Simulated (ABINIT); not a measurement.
SnCl:

```
Sn Cl
1.0
     3.49755    0.00000    0.00000
    -1.74877    3.02896    0.00000
     0.00000    0.00000   10.06221
Sn Cl
2 2
Cartesian
  1.7488 1.0097 8.2561
  0.0000 2.0193 3.2250
  1.7488 1.0097 5.5794
  0.0000 2.0193 0.5483
```

The cell comes from a database or a generator and needn't be the stable form of this composition.

- Program: ABINIT 10.8.3 (patched build)
- Task: single point
- Functional: PBE
- Potentials or basis: JTH PAW PBE v2.0
- Cutoff: 680 eV
- k mesh: 9 × 9 × 3
- Occupations: fermi-dirac, width 0.05 eV
- Spin: no spin polarisation

On this cell: pressure -0.4 GPa; largest force 0.093 eV/Å; band gap on the k mesh none (metal or under the smearing width).

The same run follows on a disturbed copy (atoms moved at random, drawn with an rms of 0.05 Å):

```
Sn Cl
1.0
     3.49755    0.00000    0.00000
    -1.74877    3.02896    0.00000
     0.00000    0.00000   10.06221
Sn Cl
2 2
Direct
  0.65139 0.31952 0.81922
  0.32974 0.66991 0.32070
  0.67937 0.35890 0.55791
  0.32795 0.65886 0.05240
```

Task: What changes?

Result: The energy (extrapolated to zero smearing) moves by +1.0 meV/atom; pressure -0.4 GPa; largest force 0.257 eV/Å; band gap on the k mesh none (metal or under the smearing width).

Forces in eV/Å, atoms in the order of the input:
```
Sn   0.008  0.014  0.032
Sn   0.004  0.011 -0.200
Cl  -0.004 -0.016 -0.088
Cl  -0.008 -0.008  0.256
```

Stress tensor (GPa, compression positive):
```
-0.32 -0.01  0.01
-0.01 -0.29 -0.01
 0.01 -0.01 -0.44
```

Time and hardware: of two timed runs behind this (PBE single point; inputs of 4 atoms), the shorter needed 1.8 min of wall time and the longer 10 min, on one thread of Arm Neoverse V1. Launch command: `abinit run.abi > log 2>&1`. The hosts were shared with other jobs, which can slow a run.
